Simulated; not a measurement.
**EuAl₂Ga₂**

The computed numbers are results of r²SCAN, scalar-relativistic (collinear spin) in a plane-wave PAW code at 500 eV, Γ-centred 10×10×10 mesh, 0.05 eV Gaussian smearing. The datasets are the program's generated set soft_2.

```xyz
5
Lattice="-2.1393 2.1393 5.4469 2.1393 -2.1393 5.4469 2.1393 2.1393 -5.4469" Properties=species:S:1:pos:R:3 pbc="T T T"
Al    0.0000    2.1393    2.7234
Al    2.1393    0.0000    2.7234
Eu    0.0000    0.0000    0.0000
Ga    0.0000    0.0000    6.6885
Ga    0.0000    0.0000    4.2052
```

The chain of runs began from a structure of the Materials Project database, expanded in volume; all values here are this work's own. Such entries can be computed or ordered models and not known phases.

Magnetic state: ferromagnetic, site spin moments Eu 6.85 μB.

The run above is the reference. The same cell was run again with other input settings; several of them aren't fit for production, so the rows show the settings' effect and aren't properties of the material.

| keys changed | outcome | ΔE (meV/atom) | P (GPa) | gap on the mesh (eV) | cell moment (μB) | largest force component (eV/Å) | SCF iterations | rough core-seconds | new warnings |
| --- | --- | --- | --- | --- | --- | --- | --- | --- | --- |
| none (reference) | converged | 0.0 | 0.0 | metal | 7.08 | 0.004 | – | – | – |
| kpoints.mp_grid.grid: [10, 10, 10] → [8, 8, 8] | converged | -0.9 | 0.1 | metal | 7.00 | 0.017 | 18 | 130 | – |
| hamiltonian.hubbard: {"sites": [{"species": "Eu", "l": "f", "u_eff": 4.0}], "double_counting": "amf"}; hamiltonian.xc: "r2scan" → "rpbe" | converged | – | 3.1 | metal | 6.93 | 0.022 | 21 | 130 | filled band counts differ across k points |
| hamiltonian.hubbard: {"sites": [{"species": "Eu", "l": "f", "u_eff": 2.0}], "double_counting": "amf"}; scf.occupations.method: "gaussian" → "cold"; scf.occupations.width: 0.05 → 0.1 | converged | – | 0.0 | metal | 7.08 | 0.003 | 21 | 200 | filled band counts differ across k points |

ΔE is the energy with the smearing extrapolated to zero. It is left out where the change alters the Hamiltonian or the spin treatment. The varied runs start from atomic densities (corrected by the program's trained start where that serves), with the default search for lower states unless a row changes it, while the reference went on from a saved state, so a magnet may end in another state whatever the setting.

**Question.** What happens with these changes: hamiltonian.dispersion: "d3bj"; scf.eigensolver.kind: "davidson"?

**Answer.** outcome converged, P (GPa) -1.3, gap on the mesh (eV) metal, cell moment (μB) 7.08, largest force component (eV/Å) 0.007, SCF iterations 23, rough core-seconds 260, new warnings dispersion damping borrowed.

The pair part of a dispersion correction pulls inward (a three-body part mostly pushes out), and in metals and ionic crystals with large ions it often overbinds.

Around-mean-field double counting counts from each spin's mean occupation, so it hardly shifts a half-filled, fully polarised shell: those rows don't show that a U is idle.

2 further runs (cut off, refused for memory, with changed atoms or starts, or in doubt) are left out.

Of the reference: Without a U the 4f levels of Eu lie too near the Fermi level, so their share of the states there, and what hangs on it, is overstated. Spin–orbit coupling, which matters for such heavy elements, is left out. The run wasn't fully tested for a lower electronic state. Site moments are of spin, integrated over atomic spheres. No antiparallel order was tried.

Hardware for the timed runs behind this: 4 threads of Arm Neoverse V2. The hosts were shared, and the program was a development build.
